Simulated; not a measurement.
**CrWN2: band structure with LDA**

CrWN2:

```
W Cr N
1.0
     1.42846    0.82472    5.32955
    -1.42846    0.82472    5.32955
     0.00000   -1.64944    5.32955
W Cr N
1 1 2
Cartesian
  0.0000 0.0000 0.0258
  0.0000 0.0000 2.6846
  0.0000 0.0000 12.0336
  0.0000 0.0000 9.3222
```

The cell comes from a database or a generator and needn't be the stable form of this composition.

* Program: an electronic-structure code
* Task: band structure
* Functional: LDA
* Potentials or basis: built-in PAW
* Cutoff: 420 eV (not typed: the program's choice for these potentials)
* k mesh: 11 × 11 × 11
* Occupations: fermi-dirac, width 0.05 eV
* Spin: collinear spin, ferromagnetic start
* Starting moments: [0.0, 3.0, 0.0, 0.0] μB
* Path: [["G", "L", "B1"], ["B", "Z", "G", "X"], ["Q", "F", "P1", "Z"], ["L", "P"]]
* Points for each segment of the path: 14

```json
{
 "Pressure": "-20.6 GPa",
 "Largest force": "0.184 eV/Å",
 "Band gap on the k mesh": "none (metal or under the smearing width)",
 "Net moment": "0.00 μB per cell",
 "Absolute moment": "0.00 μB per cell"
}
```

Forces in eV/Å, atoms in the order of the input:
```
W    0.000  0.000  0.069
Cr   0.000  0.000 -0.097
N    0.000  0.000 -0.157
N    0.000  0.000  0.184
```

Stress tensor (GPa, compression positive):
```
-19.78   0.00   0.00
  0.00 -19.78   0.00
  0.00   0.00 -22.32
```

Levels at the corners of the path, in eV from the Fermi level:
Spin up:
| point | band 15 | band 16 | band 17 | band 18 | band 19 | band 20 | band 21 | band 22 | band 23 | band 24 |
| --- | --- | --- | --- | --- | --- | --- | --- | --- | --- | --- |
| Γ | -5.15 | -4.04 | -3.29 | -0.89 | -0.89 | -0.04 | -0.04 | 0.54 | 1.24 | 1.24 |
| L | -5.67 | -5.05 | -2.72 | -2.12 | 0.60 | 0.79 | 1.40 | 2.08 | 2.81 | 3.48 |
| B1 | -6.19 | -5.69 | -2.03 | -0.51 | -0.24 | 0.09 | 1.11 | 1.40 | 1.94 | 3.75 |
| B | -6.19 | -5.69 | -2.03 | -0.51 | -0.24 | 0.09 | 1.11 | 1.40 | 1.94 | 3.75 |
| Z | -3.97 | -3.97 | -1.68 | -1.68 | -1.58 | -0.75 | -0.75 | -0.33 | 2.34 | 2.34 |
| Γ | -5.15 | -4.04 | -3.29 | -0.89 | -0.89 | -0.04 | -0.04 | 0.54 | 1.24 | 1.24 |
| X | -6.08 | -5.77 | -2.01 | -0.49 | -0.18 | 0.00 | 1.27 | 1.29 | 1.88 | 3.78 |
| Q | -6.08 | -5.77 | -2.01 | -0.49 | -0.18 | 0.00 | 1.27 | 1.29 | 1.88 | 3.78 |
| F | -5.26 | -4.16 | -3.86 | -0.93 | 0.19 | 0.60 | 0.62 | 2.31 | 2.92 | 3.13 |
| P1 | -5.46 | -4.16 | -3.78 | -1.20 | 0.51 | 0.63 | 0.68 | 2.18 | 3.00 | 3.13 |
| Z | -3.97 | -3.97 | -1.68 | -1.68 | -1.58 | -0.75 | -0.75 | -0.33 | 2.34 | 2.34 |
| L | -5.67 | -5.05 | -2.72 | -2.12 | 0.60 | 0.79 | 1.40 | 2.08 | 2.81 | 3.48 |
| P | -5.46 | -4.16 | -3.78 | -1.20 | 0.51 | 0.63 | 0.68 | 2.18 | 3.00 | 3.13 |
Spin down:
```csv
point,band 15,band 16,band 17,band 18,band 19,band 20,band 21,band 22,band 23,band 24
Γ,-5.15,-4.04,-3.29,-0.89,-0.89,-0.04,-0.04,0.54,1.24,1.24
L,-5.67,-5.05,-2.72,-2.12,0.60,0.79,1.40,2.08,2.81,3.48
B1,-6.19,-5.69,-2.03,-0.51,-0.24,0.09,1.11,1.40,1.94,3.75
B,-6.19,-5.69,-2.03,-0.51,-0.24,0.09,1.11,1.40,1.94,3.75
Z,-3.97,-3.97,-1.68,-1.68,-1.58,-0.75,-0.75,-0.33,2.34,2.34
Γ,-5.15,-4.04,-3.29,-0.89,-0.89,-0.04,-0.04,0.54,1.24,1.24
X,-6.08,-5.77,-2.01,-0.49,-0.18,0.00,1.27,1.29,1.88,3.78
Q,-6.08,-5.77,-2.01,-0.49,-0.18,0.00,1.27,1.29,1.88,3.78
F,-5.26,-4.16,-3.86,-0.93,0.19,0.60,0.62,2.31,2.92,3.13
P1,-5.46,-4.16,-3.78,-1.20,0.51,0.63,0.68,2.18,3.00,3.13
Z,-3.97,-3.97,-1.68,-1.68,-1.58,-0.75,-0.75,-0.33,2.34,2.34
L,-5.67,-5.05,-2.72,-2.12,0.60,0.79,1.40,2.08,2.81,3.48
P,-5.46,-4.16,-3.78,-1.20,0.51,0.63,0.68,2.18,3.00,3.13
```

Wall time 110 s on 2 threads of Intel(R) Xeon(R) Platinum 8375C CPU @ 2.90GHz (Ice Lake), with other jobs on the host, peak memory 0.63 GiB.

Caveat: the starting moments collapsed, and a magnetic state may lie lower; the pressure holds a Pulay correction of +0.7 GPa for the finite cutoff; spin-orbit coupling is left out, which moves the levels of the heavy elements; the PAW data sets come from PBE, with cores solved anew for the run's functional, which leaves a small shift of forces and pressure; the starting moments weren't kept. With open d or f shells a metallic result of LDA can be an artefact of self-interaction; +U or a hybrid may open a gap.
